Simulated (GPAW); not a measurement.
Runs of GPAW 26.7.0 on SiC (Moissanite). It takes space group P6_3mc (No. 186, hexagonal). Conventional cell: a = 3.076 Å, b = 3.076 Å, c = 5.048 Å, α = 90.00°, β = 90.00°, γ = 120.00°. Si (site symmetry 3m) is surrounded by 4 C at 1.87 to 1.94 Å. Around C (site symmetry 3m) lie 4 Si at 1.87 to 1.94 Å. 

```csv
task,level,potentials or basis,cell,k mesh,cutoff (eV),smearing,maxiter,optimizer,fmax,max steps,target pressure,grid spacing,other keys,gap on the mesh (eV),pressure (GPa),relaxed volume (Å³/atom),largest force (eV/Å)
relaxation of cell and atoms,PBEsol,"PAW data sets generated in the run's folder for this functional, pw",relaxed to 10 GPa,7 × 7 × 4,800,fermi-dirac 0.05 eV,150,BFGS,0.02 eV/Å,60,10 GPa,-,-,2.38,10.0,-,0.01
dielectric tensor,PBE,"GPAW PAW data sets (gpaw-data 1.2.1), pw",as given,8 × 8 × 4,600,fermi-dirac 0.001 eV,150,-,-,-,-,-,-,2.57,-,-,-
relaxation of cell and atoms,PBEsol,"PAW data sets generated in the run's folder for this functional, pw",relaxed,7 × 7 × 4,800,fermi-dirac 0.05 eV,150,BFGS,0.02 eV/Å,60,-,-,-,(b),0.0,10.39,0.02
relaxation of cell and atoms,PBEsol,"PAW data sets generated in the run's folder for this functional, pw",relaxed to 2 GPa,7 × 7 × 4,800,fermi-dirac 0.05 eV,150,BFGS,0.02 eV/Å,60,2 GPa,-,-,2.43,2.0,-,0.01
band structure,PBE,"GPAW PAW data sets (gpaw-data 1.2.1), lcao:dzp",as given,7 × 7 × 4,-,fermi-dirac 0.05 eV,150,-,-,-,-,0.2 Å,-,-,-,-,0.84
relaxation of cell and atoms,SCAN+D3,"GPAW PAW data sets (gpaw-data 1.2.1), pw",relaxed,7 × 7 × 4,800,fermi-dirac 0.05 eV,150,LBFGS,0.01 eV/Å,60,-,-,-,2.95,0.1,10.32,0.01
single point,PBE,"GPAW PAW data sets (gpaw-data 1.2.1), pw",as given,8 × 8 × 4,600,fermi-dirac 0.05 eV,120,-,-,-,-,-,-,2.57,5.2,-,0.77
single point,PBE,"GPAW PAW data sets (gpaw-data 1.2.1), pw",as given,13 × 13 × 7,800,fermi-dirac 0.05 eV,80,-,-,-,-,-,"several, not listed",2.41,5.0,-,0.77
relaxation of cell and atoms,PBE,"GPAW PAW data sets (gpaw-data 1.2.1), pw",relaxed,7 × 7 × 4,800,fermi-dirac 0.05 eV,150,FIRE,0.01 eV/Å,60,-,-,-,2.61,-0.1,10.57,-
relaxation of cell and atoms,BLYP,"PAW data sets generated in the run's folder for this functional, pw",relaxed to 20 GPa,7 × 7 × 4,800,fermi-dirac 0.05 eV,150,LBFGS,0.05 eV/Å,60,20 GPa,-,-,2.86,20.0,-,0.01
relaxation of cell and atoms,PBEsol,"PAW data sets generated in the run's folder for this functional, pw",relaxed to 20 GPa,7 × 7 × 4,800,fermi-dirac 0.05 eV,150,BFGS,0.02 eV/Å,60,20 GPa,-,-,2.32,19.9,-,-
relaxation of cell and atoms,PBEsol,"PAW data sets generated in the run's folder for this functional, pw",relaxed to 30 GPa,7 × 7 × 4,800,fermi-dirac 0.05 eV,150,BFGS,0.02 eV/Å,60,30 GPa,-,-,(a),30.0,-,-
```

Alike in all rows: no spin polarisation.

**Question.** Fill in the values left out.

**Answer.** (a) 2.27; (b) 2.45.

Caveats: an odd mesh through Γ misses points on the zone boundary, where band edges often lie (some runs); the real-space grid changes only in steps as the cell moves (some runs); the long-wavelength limit can be off by a per cent or two (some runs); the real-space grid adds noise to forces (some runs); the basis of atomic orbitals isn't converged, which shifts pressures, moduli and gaps (some runs); the PAW data sets were made with another functional, which shifts forces and pressure a little (some runs); the cutoff is short for stress and forces, so pressures can be off by a GPa or more (some runs).

Time and hardware: 12 timed runs behind this (inputs of 4 atoms) took 7 s to 9.6 min of wall time each (median 94 s), on one thread of various AMD EPYC, Arm Neoverse and Intel Xeon processors. Among them: BLYP cell relaxation, 30 s; PBE single point (2 runs), 7 to 66 s each; PBEsol cell relaxation (5 runs), 86 s to 1.9 min each; PBE band structure, 98 s; PBE cell relaxation, 3.2 min; SCAN+D3 cell relaxation, 3.7 min. The times give a sense of scale, and aren't a controlled comparison. The hosts were shared, so the times are rough.
